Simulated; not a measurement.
# LaP: one input, then a changed one

The cell is COD entry 1538844, as deposited and not checked against the literature; nothing was relaxed. The listed cell was then made from it by scaling, straining or moving an atom.

First run: DFT, r2SCAN, all-electron LAPW, scalar-relativistic.

Command: `dft run input.yaml --threads 1 --pin off --max-ram 2048MiB --backend cpu --events-out ev --progress --plain --runs-dir out` The run took 10 s on 1 thread of Intel(R) Xeon(R) Platinum 8259CL CPU @ 2.50GHz (Skylake/Cascade Lake), on a shared host, peak memory 0.39 GiB.

```yaml
crystal:
  lattice:
    - [0.0, 3.052142704, 3.052142704]
    - [3.052142704, 0.0, 3.052142704]
    - [3.052142704, 3.052142704, 0.0]
  atoms:
    - { symbol: La, position: [0.0, 0.0, 0.0] }
    - { symbol: P, position: [0.5, 0.5, 0.5] }
kpoints:
  mp_grid: { grid: [10, 10, 10] }
scf:
  occupations: { method: fermi_dirac, width: 0.03 }
hamiltonian:
  xc: r2scan
  pseudopotentials: { kind: all_electron, lapw: { basis_error: 0.001 } }
output:
  forces: true
  stress: true
  eigenvalues: true
```

Result: converged; pressure -1.17 GPa; gap on the k mesh 0.14 eV; 7 SCF iterations.

Spin–orbit coupling is left out, though it moves levels of the heavy atoms by tenths of an eV or more.

The input is then changed:

```diff
@@ -8,5 +8,5 @@
     - { symbol: P, position: [0.5, 0.5, 0.5] }
 kpoints:
-  mp_grid: { grid: [10, 10, 10] }
+  mp_grid: { grid: [10, 10, 10], shift: [0.5, 0.5, 0.5] }
 scf:
   occupations: { method: fermi_dirac, width: 0.03 }
```

(1) What does the second run give?

Results:

(1) It converged; energy at zero smearing -0.3 meV/atom from the first run; pressure -1.19 GPa; gap on the k mesh 0.38 eV (the mesh can miss the band edges); 7 SCF iterations.
